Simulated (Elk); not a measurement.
**Doping Sn₂Ir through the nuclear charge of Ir**

Fractional nuclear charges stand for the mean of neighbouring elements (the virtual-crystal approximation); no such atom exists.

The cell is held:

```
cell (Å)
  0.0000 3.1690 3.1690
  3.1690 0.0000 3.1690
  3.1690 3.1690 0.0000
atom  nuclear charge  fractional position
  1  50.00  0.2500 0.2500 0.2500
  2  50.00  0.7500 0.7500 0.7500
  3  77.00  0.0000 0.0000 0.0000
```

The cell is entry 9009019 of the Crystallography Open Database, unrelaxed.

Computed with Elk 11.2.3 (with local patches); functional PBEsol, scalar-relativistic. Settings: a Γ-centred 9×9×9 k mesh, Fermi–Dirac smearing of 0.054 eV, R·Kmax = 7.5, lmax = 8, sphere radii Sn 2.37, Ir 2.55 bohr, no spin polarisation. Methods: all-electron APW+lo with Dirac cores.

Spin–orbit coupling is left out of the bands (the Dirac cores keep it), which matters for the heavy atoms. Elk's basis wasn't converged run by run.

Atom 3 changes charge, and the electrons follow. A fractional atom takes the basis of the next heavier element. The Sn 4s level counts as depth below the Fermi level (valence top where gapped). N(EF) comes from the interpolated density of states, gaps from the mesh and a band path.

| charges | gap (eV) | N(EF), interpolated DOS (states/eV/atom) | sphere electrons − Z, atom 3 | interstitial electrons | Sn 4s (eV) |
| --- | --- | --- | --- | --- | --- |
| 76.60 (Os–Ir) | 0.00 | 0.62 | -1.269 | 6.056 | 128.99 |
| 76.85 (Os–Ir) | 0.00 | 0.53 | -1.238 | 6.029 | 128.99 |
| 77.00 (Ir) | 0.00 | 0.46 | -1.221 | 6.013 | 129.02 |
| 77.40 (Ir–Pt) | 0.00 | 0.27 | -1.187 | 5.977 | 129.17 |
| host + 0.40 e on a uniform background | 0.00 | ? | ? | 6.219 | 129.37 |

Task: Fill in "sphere electrons − Z, atom 3" for the row "host + 0.40 e on a uniform background".

Result: -1.147.

Task: Fill in "N(EF), interpolated DOS (states/eV/atom)" for the row "host + 0.40 e on a uniform background".

Result: 0.28.

Task: One more run of the series gave gap (eV) = 0.00, N(EF), interpolated DOS (states/eV/atom) = 0.36, sphere electrons − Z, atom 3 = -1.209, interstitial electrons = 6.001, Sn 4s (eV) = 129.13. Which charges did it have?

Result: 77.15 (Ir–Pt). This is the case that was computed; others weren't tested.

Task: Test the rigid-band picture on the row 76.85 (Os–Ir).

Result: It removes 0.15 electrons a cell. With a mean N(EF) of 1.49 states/eV a cell, rigid bands would move the Fermi level by -0.10 eV. The Sn 4s level deepens by -0.03 eV. The two needn't agree, since the added charge also shifts the potential at the watched atom.

Cost: 6 timed runs behind this (inputs of 3 atoms) needed 81 to 88 s of wall time each (median 85 s), on one thread of Arm Neoverse N1. Launch command: `OMP_NUM_THREADS=1 elk`. The machines were shared with other jobs.
